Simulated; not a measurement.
What does the program print for the nuclei with this input?

The cell is a computed structure from the Materials Project (it need not be an observed phase), taken as it stands.

```yaml
crystal:
  lattice:
    - [5.1418483923, -3.6158065, 0.0]
    - [5.1418483923, 3.6158065, 0.0]
    - [-5.0442798968, 0.0, 9.4616894292]
  atoms:
    - { symbol: K, position: [0.55735297, 0.77526208, 0.09456548] }
    - { symbol: K, position: [0.22473792, 0.44264703, 0.40543452] }
    - { symbol: K, position: [0.44264703, 0.22473792, 0.90543452] }
    - { symbol: K, position: [0.77526208, 0.55735297, 0.59456548] }
    - { symbol: K, position: [0.74574769, 0.9085194, 0.42443939] }
    - { symbol: K, position: [0.0914806, 0.25425231, 0.07556061] }
    - { symbol: K, position: [0.25425231, 0.0914806, 0.57556061] }
    - { symbol: K, position: [0.9085194, 0.74574769, 0.92443939] }
    - { symbol: Be, position: [0.68900088, 0.31099912, 0.25] }
    - { symbol: Be, position: [0.31099912, 0.68900088, 0.75] }
    - { symbol: Be, position: [0.7326232, 0.2673768, 0.75] }
    - { symbol: Be, position: [0.2673768, 0.7326232, 0.25] }
    - { symbol: Be, position: [0.02095827, 0.97904173, 0.75] }
    - { symbol: Be, position: [0.97904173, 0.02095827, 0.25] }
    - { symbol: O, position: [0.52229355, 0.47770645, 0.75] }
    - { symbol: O, position: [0.47770645, 0.52229355, 0.25] }
    - { symbol: O, position: [0.12566849, 0.77184709, 0.6215297] }
    - { symbol: O, position: [0.22815291, 0.87433151, 0.8784703] }
    - { symbol: O, position: [0.87433151, 0.22815291, 0.3784703] }
    - { symbol: O, position: [0.77184709, 0.12566849, 0.1215297] }
    - { symbol: O, position: [0.73433887, 0.00980912, 0.73180652] }
    - { symbol: O, position: [0.99019088, 0.26566113, 0.76819348] }
    - { symbol: O, position: [0.26566113, 0.99019088, 0.26819348] }
    - { symbol: O, position: [0.00980912, 0.73433887, 0.23180652] }
kpoints:
  mp_grid: { grid: [4, 4, 3] }
scf:
  occupations: { method: fermi_dirac, width: 0.02 }
hamiltonian:
  xc: pbe
  pseudopotentials: { kind: paw }
output:
  forces: true
  stress: true
  populations: true
  efg:
    quadrupole_moments_barn: { K: 0.0603, Be: 0.05288, O: -0.02558 }
    contact_densities: true
```

```sh
dft run input.yaml --threads 1 --pin off --max-ram 2560MiB --backend cpu --events-out ev --progress --plain --runs-dir out
```

Of the output, the block on the nuclei alone is shown; the set-up, the SCF iterations, energies, forces and stress are cut. One atom of each set with nearly equal values is shown.

```
--- PAW observables at the nuclei: V_zz in 10²¹ V/m², potentials from the cell's mean, atoms counted from 1 ---
  atom   1  K  V_zz =    +4.049052   η = 0.9521   by run symmetry: allowed   C_q = +5.9037 MHz
            electrostatic potential = -2064.758922 V   contact ρ = 34767.738595 e/Å³
  atom   5  K  V_zz =    +2.614704   η = 0.6964   by run symmetry: allowed   C_q = +3.8124 MHz
            electrostatic potential = -2064.688073 V   contact ρ = 34767.655188 e/Å³
  atom   9  Be V_zz =    +1.163495   η = 0.0680   by run symmetry: allowed   C_q = +1.4877 MHz
            electrostatic potential = -242.698184 V   contact ρ = 239.046264 e/Å³
  atom  11  Be V_zz =    +1.171793   η = 0.0310   by run symmetry: allowed   C_q = +1.4983 MHz
            electrostatic potential = -242.787648 V   contact ρ = 239.133741 e/Å³
  atom  13  Be V_zz =    -0.126193   η = 0.9799   by run symmetry: allowed   C_q = -0.1614 MHz
            electrostatic potential = -242.360494 V   contact ρ = 238.601346 e/Å³
  atom  15  O  V_zz =    +1.974477   η = 0.7107   by run symmetry: allowed   C_q = -1.2213 MHz
            electrostatic potential = -620.791744 V   contact ρ = 2154.781101 e/Å³
  atom  17  O  V_zz =    -1.055871   η = 0.2420   by run symmetry: allowed   C_q = +0.6531 MHz
            electrostatic potential = -621.565740 V   contact ρ = 2155.547272 e/Å³
  atom  21  O  V_zz =    +0.679792   η = 0.5143   by run symmetry: allowed   C_q = -0.4205 MHz
            electrostatic potential = -621.412185 V   contact ρ = 2155.695138 e/Å³
```

Hardware: 1 thread of Intel Xeon 6975P-C (Granite Rapids) (x86_64; 48 cores open to the job, memory cap 2.5 GiB, no GPU), a shared host with a load of 0.3 a core. Wall time 26 s, CPU time 26 s, peak memory 0.86 GiB.
